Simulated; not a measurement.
Density of states of SnIr (P6_3/mmc, a = 4.033 Å, b = 4.033 Å, c = 5.659 Å, α = 90.00°, β = 90.00°, γ = 120.00°), in states per eV and primitive cell, averaged over bins of 0.4 eV. Theory: DFT PBE, scalar-relativistic, plane waves, PAW.

Plane waves to 420 eV, a k mesh through Γ of 12×12×8 on the computed 4-atom cell and Gaussian smearing (0.10 eV); no spin polarisation.

The cell is relaxed at this level. The states (both spins) are summed by tetrahedra on a 18×18×12 mesh at the self-consistent density. Energies are bin centres; the table starts no lower than −8 eV and ends at 6 eV, or lower where the solved bands end.

It is a metal at this level.

```
E − E_F (eV) total Ir 5d Sn 5p Sn 5s Ir 6s
       -7.85   1.67   0.28   0.17   1.02   0.18
       -7.45   3.21   0.72   0.16   2.21   0.10
       -7.05   0.55   0.14   0.03   0.35   0.02
       -6.65   0.14   0.02   0.01   0.10   0.01
       -6.25   0.01   0.00   0.00   0.01   0.00
       -5.85   0.49   0.17   0.17   0.04   0.10
       -5.45   0.89   0.28   0.35   0.08   0.16
       -5.05   1.30   0.41   0.57   0.11   0.19
       -4.65   2.72   1.01   1.23   0.15   0.28
       -4.25   3.66   2.02   1.31   0.11   0.17
       -3.85   4.26   3.08   0.96   0.06   0.11
       -3.45   4.77   3.35   1.12   0.04   0.19
       -3.05   3.15   2.36   0.66   0.03   0.06
       -2.65   5.32   3.95   1.09   0.10   0.09
       -2.25   4.92   3.57   1.00   0.11   0.12
       -1.85   5.39   4.25   0.79   0.09   0.12
       -1.45   7.42   6.42   0.57   0.06   0.22
       -1.05   3.80   3.23   0.30   0.05   0.14
       -0.65   4.68   4.00   0.43   0.09   0.07
       -0.25   1.99   1.36   0.40   0.11   0.06
        0.15   1.56   0.84   0.50   0.11   0.06
        0.55   1.62   0.77   0.62   0.11   0.06
        0.95   1.52   0.67   0.63   0.11   0.05
        1.35   1.53   0.63   0.63   0.15   0.05
        1.75   1.72   0.69   0.70   0.20   0.06
        2.15   1.57   0.61   0.65   0.17   0.05
        2.55   1.24   0.40   0.60   0.13   0.04
        2.95   1.73   0.52   0.73   0.30   0.10
        3.35   1.65   0.44   0.73   0.26   0.12
        3.75   2.01   0.50   0.88   0.23   0.27
        4.15   2.01   0.41   0.95   0.19   0.29
        4.55   1.81   0.31   0.86   0.13   0.26
        4.95   1.91   0.27   0.96   0.11   0.27
        5.35   1.59   0.20   0.85   0.06   0.21
        5.75   1.62   0.19   0.87   0.04   0.19
```

The columns after the total are the main Löwdin projections on the occupied valence shells of the potentials; 2 others are left out. The rest of the total lies in those, in shells that are empty in the free atom, which aren't projected, and between the atoms.

Spin-orbit coupling is left out, which matters for the bands of heavy elements.

Cost: 1 run of about 0.73 core-minutes, on Intel Xeon 6975P-C (Granite Rapids) (shared hosts).